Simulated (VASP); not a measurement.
**BaFeO3 under changes of volume**

One of the cells (13.253 Å³/atom); the others are scaled copies at fixed shape and fractional positions:

```xyz
5
Lattice="4.0466 0.0000 0.0000 0.0000 4.0466 0.0000 0.0000 0.0000 4.0466" Properties=species:S:1:pos:R:3 pbc="T T T"
Ba    0.0000    0.0000    0.0000
Fe    2.0233    2.0233    2.0233
O     2.0233    0.0000    2.0233
O     0.0000    2.0233    2.0233
O     2.0233    2.0233    0.0000
```

- Program: VASP 6.6.1
- Functional: r2SCAN
- Potentials or basis: VASP PAW PBE potentials, release 64 (Ba_sv, Fe, O)
- Cutoff: 520 eV
- k mesh: 7 × 7 × 7
- Occupations: fermi-dirac, width 0.05 eV
- Spin: collinear spin, ferromagnetic start
- Starting moments: [0.0, 3.0, 0.0, 0.0, 0.0] μB

```tsv
volume (Å³/atom)	energy over the lowest point (meV/atom)	pressure (GPa)	moment (μB per cell)
12.213	0.76	2.0	3.99
12.473	0.00	-1.4	4.00
12.733	4.45	-4.4	4.00
13.253	26.65	-9.3	4.03
13.513	43.30	-11.2	4.07
13.773	?	?	?
```

Question: What does the run at 13.773 Å³/atom give?

Answer: Energy over the lowest point 62.80 meV/atom; pressure -12.9 GPa; moment 4.14 μB per cell.

Worked out: A Birch-Murnaghan fit of order 3 (a polynomial in V^(-2/3)) to the other rows has its minimum at 12.38 Å³/atom with B0 = V·E''(V) = 161 GPa and B' = 5.2. It gives 63.07 meV/atom at 13.773 Å³/atom, against the run's 62.80, and -dE/dV = -13.1 GPa, against -12.9. A parabola through the other rows of the moment, of slope 0.157 μB per Å³/atom there, extrapolates to 4.10 μB, against the run's 4.14.

Energies are extrapolated to zero smearing.

Caveats: the PAW data sets were made with another functional, which shifts forces and pressure a little; a cell with one magnetic atom can't hold antiferromagnetic order, which such compounds often take.

Run times: 6 timed runs behind this (r2SCAN equation of state; inputs of 5 atoms) needed 4.4 to 7.8 min of wall time each (median 6.9 min), on one MPI rank of AMD EPYC 7R43 (Zen 3). Launch command: `mpirun -np 1 vasp_std > vasp.out`. The hosts were shared, so the times are rough.
